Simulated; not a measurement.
**NaGa4 under pressure: fit and missing row**

NaGa4, I4/mmm, a = 4.184 Å, c = 11.154 Å. The structure is a COD entry; whether it is the stable form wasn't checked. The program: PBEsol, PAW, 420 eV, Γ-centred 12×12×12 mesh on 5 atoms, Gaussian smearing 0.10 eV; no spin polarisation. Cell and atoms are relaxed at each pressure, and no other structure is tried, so the rows at high pressure may lie past a change of phase.

| V (Å³/atom) | P (GPa) |
| --- | --- |
| ? | 40.00 |
| 15.411 | 20.00 |
| 16.867 | 10.01 |
| 17.935 | 5.02 |
| 18.805 | 2.02 |
| 19.528 | 0.02 |
| 20.459 | -2.00 |

Q: Take V0 = 19.528 Å³/atom, count pressures from its P0 = 0.02 GPa, fit the third-order Birch–Murnaghan form to the other rows, and predict the missing volume.

A: With the Eulerian strain f = ½[(V0/V)^(2/3) − 1] and y = (P − P0)/[3f(1 + 2f)^(5/2)], the form is the line y = B0 + 1.5 B0 (B0′ − 4) f. Rows (f, y): 0.08549, 52.5; 0.05129, 50.9; 0.02919, 49.5; 0.01273, 49.2; -0.01529, 47.6. Means f = 0.03268, y = 49.940; Σ(Δf)² = 0.005847, ΣΔfΔy = 0.2816; the slope is their ratio. y = 48.37 + 48.17 f GPa, so B0 = 48.4 GPa and B0′ = 4 + 2 × (48.17)/(3 × 48.37) = 4.66. P = 40.00 GPa is met at f = 0.13416 (y = 54.83), so V = V0 (1 + 2f)^(−3/2) = 13.672 Å³/atom. The run gave 13.656 Å³/atom, so the fit is 0.016 Å³/atom too high, 0.24 % of the span of the series, against an rms of 0.003 Å³/atom on the fitted rows. The row lies outside the fitted range. A fourth-order term fitted to the same rows gives P = 40.32 GPa at this row's volume (the line 40.24, the run 40.00), no gain.

The mesh isn't the same in all rows (12×12×12, 14×14×14).

Run times: 7 of the runs behind this (inputs of 5 atoms) took 1.9 to 3.4 min of wall time each (median 2.8 min), on one thread of Arm Neoverse V1. Of these: PBEsol cell relaxation, 3 min. Launch command: `dft run input.yaml --threads 1 --pin off --max-ram 2560MiB --backend cpu --events-out ev --progress --plain --runs-dir out`. The hosts were shared, so the times are rough. The program was a development build.
